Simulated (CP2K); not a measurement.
# TaS2 (P-3m1) in CP2K: notebook, part 3 of 3

CP2K 2026.2.

## 5. Band structure, RPBE

Contents of tas2_bands.inp:

```
&GLOBAL
  PROJECT tas2_bands
  RUN_TYPE ENERGY_FORCE
  PRINT_LEVEL LOW
&END GLOBAL
&FORCE_EVAL
  METHOD QS
  STRESS_TENSOR ANALYTICAL
  &DFT
    BASIS_SET_FILE_NAME BASIS_MOLOPT_UZH
    POTENTIAL_FILE_NAME POTENTIAL_UZH
    &MGRID
      CUTOFF 450
      REL_CUTOFF 60
      NGRIDS 5
    &END MGRID
    &QS
      METHOD GPW
      EPS_DEFAULT 1.0E-10
    &END QS
    &KPOINTS
      SCHEME MONKHORST-PACK 9 9 5
      GAMMA_CENTERED T
      SYMMETRY T
      SYMMETRY_BACKEND SPGLIB
    &END KPOINTS
    &SCF
      SCF_GUESS ATOMIC
      EPS_SCF 1.0E-6
      MAX_SCF 100
      ADDED_MOS 15
      CHOLESKY OFF
      EPS_EIGVAL 1.0E-7
      &DIAGONALIZATION ON
        ALGORITHM STANDARD
      &END DIAGONALIZATION
      &MIXING ON
        METHOD BROYDEN_MIXING
        ALPHA 0.4
        BETA 1.5
        NBUFFER 8
      &END MIXING
      &SMEAR ON
        METHOD FERMI_DIRAC
        ELECTRONIC_TEMPERATURE [K] 580.226
      &END SMEAR
    &END SCF
    &XC
      &XC_FUNCTIONAL
        &GGA_X_RPBE
        &END GGA_X_RPBE
        &GGA_C_PBE
        &END GGA_C_PBE
      &END XC_FUNCTIONAL
    &END XC
    &PRINT
      &KPOINTS ON
      &END KPOINTS
      &MULLIKEN ON
      &END MULLIKEN
      &MO ON
        ENERGIES T
        OCCUPATION_NUMBERS T
        &EACH
          QS_SCF 0
        &END EACH
        ADD_LAST NUMERIC
      &END MO
      &BAND_STRUCTURE
        FILE_NAME bands.bs
        ADDED_MOS 6
        &KPOINT_SET
          UNITS B_VECTOR
          NPOINTS 8
          SPECIAL_POINT GAMMA 0.00000000 0.00000000 0.00000000
          SPECIAL_POINT M 0.50000000 0.00000000 0.00000000
          SPECIAL_POINT K 0.33333333 0.33333333 0.00000000
          SPECIAL_POINT GAMMA 0.00000000 0.00000000 0.00000000
          SPECIAL_POINT A 0.00000000 0.00000000 0.50000000
          SPECIAL_POINT L 0.50000000 0.00000000 0.50000000
          SPECIAL_POINT H 0.33333333 0.33333333 0.50000000
          SPECIAL_POINT A 0.00000000 0.00000000 0.50000000
        &END KPOINT_SET
        &KPOINT_SET
          UNITS B_VECTOR
          NPOINTS 8
          SPECIAL_POINT L 0.50000000 0.00000000 0.50000000
          SPECIAL_POINT M 0.50000000 0.00000000 0.00000000
        &END KPOINT_SET
        &KPOINT_SET
          UNITS B_VECTOR
          NPOINTS 8
          SPECIAL_POINT K 0.33333333 0.33333333 0.00000000
          SPECIAL_POINT H 0.33333333 0.33333333 0.50000000
        &END KPOINT_SET
      &END BAND_STRUCTURE
    &END PRINT
  &END DFT
  &SUBSYS
    &CELL
      A 3.3500000000 0.0000000000 0.0000000000
      B -1.6750000000 2.9011851027 0.0000000000
      C 0.0000000000 0.0000000000 5.8600000000
      PERIODIC XYZ
    &END CELL
    &COORD
      SCALED
      Ta  0.0000000000 0.0000000000 0.0000000000
      S   0.6666666667 0.3333333333 0.7500000000
      S   0.3333333333 0.6666666667 0.2500000000
    &END COORD
    &KIND Ta
      BASIS_SET TZVP-MOLOPT-PBE-GTH-q13
      POTENTIAL GTH-PBE-q13
    &END KIND
    &KIND S
      BASIS_SET TZVP-MOLOPT-PBE-GTH-q6
      POTENTIAL GTH-PBE-q6
    &END KIND
    &PRINT
      &ATOMIC_COORDINATES ON
      &END ATOMIC_COORDINATES
      &CELL ON
      &END CELL
    &END PRINT
  &END SUBSYS
  &PRINT
    &FORCES ON
    &END FORCES
    &STRESS_TENSOR ON
    &END STRESS_TENSOR
  &END PRINT
&END FORCE_EVAL
```

Run with:

```sh
> OMP_NUM_THREADS=1 cp2k.psmp -i tas2_bands.inp -o tas2_bands.out
```

Results (log left out):

```
Free energy            : -2142.9582 eV
Pressure               : 10.2 GPa
Largest force          : 1.135 eV/Å
Band gap on the k mesh : none (metal or under the smearing width)
Mulliken charges       : Ta +0.08; S -0.04 e
```

Forces in eV/Å, atoms in the order of the input:
```
Ta   0.000  0.000  0.000
S    0.000  0.000 -1.135
S    0.000  0.000  1.135
```

Stress tensor (GPa, compression positive):
```
 8.51  0.00  0.00
 0.00  8.51  0.00
 0.00  0.00 13.48
```

Levels at the corners of the path, in eV from the Fermi level:
```csv
point,band 8,band 9,band 10,band 11,band 12,band 13,band 14,band 15,band 16,band 17
Γ,-4.31,-4.31,-1.46,-0.91,-0.91,0.04,0.04,0.33,4.08,4.08
M,-4.67,-4.52,-4.14,-3.49,-2.34,-0.81,2.47,3.03,4.69,5.19
K,-5.53,-5.53,-3.85,-3.85,-3.23,1.19,2.11,2.11,4.23,4.23
Γ,-4.31,-4.31,-1.46,-0.91,-0.91,0.04,0.04,0.33,4.08,4.08
A,-4.28,-4.28,-3.58,-1.04,-1.04,0.01,0.01,1.24,4.50,4.50
L,-5.27,-4.41,-4.27,-2.33,-2.08,-1.22,2.46,3.02,4.52,4.67
H,-5.61,-5.50,-3.79,-3.60,-3.60,1.26,1.48,1.48,5.11,5.11
A,-4.28,-4.28,-3.58,-1.04,-1.04,0.01,0.01,1.24,4.50,4.50
L,-5.27,-4.41,-4.27,-2.33,-2.08,-1.22,2.46,3.02,4.52,4.67
M,-4.67,-4.52,-4.14,-3.49,-2.34,-0.81,2.47,3.03,4.69,5.19
K,-5.53,-5.53,-3.85,-3.85,-3.23,1.19,2.11,2.11,4.23,4.23
H,-5.61,-5.50,-3.79,-3.60,-3.60,1.26,1.48,1.48,5.11,5.11
```

Caveat: Mulliken charges move with the basis; the potentials were made for another functional, which shifts forces and pressure; spin-orbit coupling is left out, which moves the levels of the heavy elements; this functional lacks dispersion, which binds the layers, so the pressure and a relaxed spacing across them are unreliable; the basis of atomic orbitals isn't converged, which shifts pressures, moduli and gaps.

## 6. Overview

```csv
level,potentials or basis,NGRIDS,points a segment of the path (NPOINTS),bands added on the path,CUTOFF of the grids,gap on the mesh (eV),pressure (GPa),largest force (eV/Å)
revPBE,"POTENTIAL_UZH Ta GTH-PBE-q13, S GTH-PBE-q6; TZVP-MOLOPT-PBE-GTH basis",4,8,2,450 Ry,none,9.6,1.13
r2SCAN,"POTENTIAL_UZH Ta GTH-SCAN-q13, S GTH-SCAN-q6; TZVP-MOLOPT-SCAN-GTH basis",4,6,4,675 Ry,none,6.0,0.78
PBE,"POTENTIAL_UZH Ta GTH-PBE-q13, S GTH-PBE-q6; TZVP-MOLOPT-PBE-GTH basis",4,8,4,450 Ry,none,8.2,1.12
RPBE,"POTENTIAL_UZH Ta GTH-PBE-q13, S GTH-PBE-q6; TZVP-MOLOPT-PBE-GTH basis",5,8,6,450 Ry,none,10.2,1.14
```

Alike in all rows: task band structure; no spin polarisation; cell as given; k mesh 9 × 9 × 5; smearing fermi-dirac 0.05 eV.

Caveats: spin-orbit coupling is left out, which moves the levels of the heavy elements; the basis of atomic orbitals isn't converged, which shifts pressures, moduli and gaps; this functional lacks dispersion, which binds the layers, so the pressure and a relaxed spacing across them are unreliable (some runs); the potentials were made for another functional, which shifts forces and pressure (some runs); forces of over 1 eV/Å show positions far from the minimum, so gaps and moduli don't describe the material at rest (some runs).

Absolute energies hang on the potentials; compare differences alone.
